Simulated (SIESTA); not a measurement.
# HfSeS under changes of volume

One of the cells (24.858 Å³/atom); the others are scaled copies at fixed shape and fractional positions:

```xyz
3
Lattice="3.7020 0.0000 0.0000 -1.8510 3.2061 0.0000 0.0000 0.0000 6.2832" Properties=species:S:1:pos:R:3 pbc="T T T"
Hf    0.0000    0.0000    6.2085
Se    0.0000    2.1374    1.5236
S     1.8510    1.0687    4.8342
```

The cell comes from a database or a generator and needn't be the stable form of this composition.

```yaml
Program: SIESTA 5.4.2
Functional: LDA
Potentials_or_basis: PseudoDojo 0.4 standard (LDA files)
Basis: DZP (energy shift 0.003 Ry; two zetas on semicore shells)
Grid_cutoff: 800 Ry
Energy_shift: 0.003 Ry
k_mesh: 8 × 8 × 5
Occupations: fermi-dirac, width 0.05 eV
Spin: no spin polarisation
```

```tsv
volume (Å³/atom)	energy over the lowest point (meV/atom)	pressure (GPa)	gap on the mesh (eV)	largest force (eV/Å)
23.367	4.22	2.4	0.49	0.941
23.864	0.00	0.3	0.53	0.642
24.361	2.05	-1.6	0.57	0.362
24.858	?	?	?	?
25.355	22.36	-4.8	0.64	0.360
25.853	39.53	-6.2	0.67	0.565
26.350	60.76	-7.4	0.70	0.755
```

Problem. What does the run at 24.858 Å³/atom give?

Solution. Energy over the lowest point 9.69 meV/atom; pressure -3.3 GPa; gap on the mesh 0.61 eV; largest force 0.242 eV/Å.

Worked out: A Birch-Murnaghan fit of order 3 (a polynomial in V^(-2/3)) to the other rows has its minimum at 23.94 Å³/atom with B0 = V·E''(V) = 95 GPa and B' = 4.3 at fixed shape and positions, which overstates the stiffness. It gives 9.69 meV/atom at 24.858 Å³/atom, against the run's 9.69, and -dE/dV = -3.3 GPa, against -3.3. A straight line through the other rows of the gap, of slope 1.75 eV per unit of ln V, gives 0.60 eV, against the run's 0.61.

Energies are extrapolated to zero smearing.

Caveats: short orbitals over semicore shells can move pressures by several GPa; spin-orbit coupling is left out, which moves the levels of the heavy elements; an odd mesh through Γ misses points on the zone boundary, where band edges often lie; the basis of atomic orbitals isn't converged, which shifts pressures, moduli and gaps.

Cost: 7 timed runs behind this (LDA single point; inputs of 3 atoms) needed 68 to 75 s of wall time each (median 73 s), on one thread of Arm Neoverse V1. Launch command of the longest: `siesta < HfSeS.fdf > HfSeS.out 2>&1`. The hosts were shared with other jobs, which can slow a run.
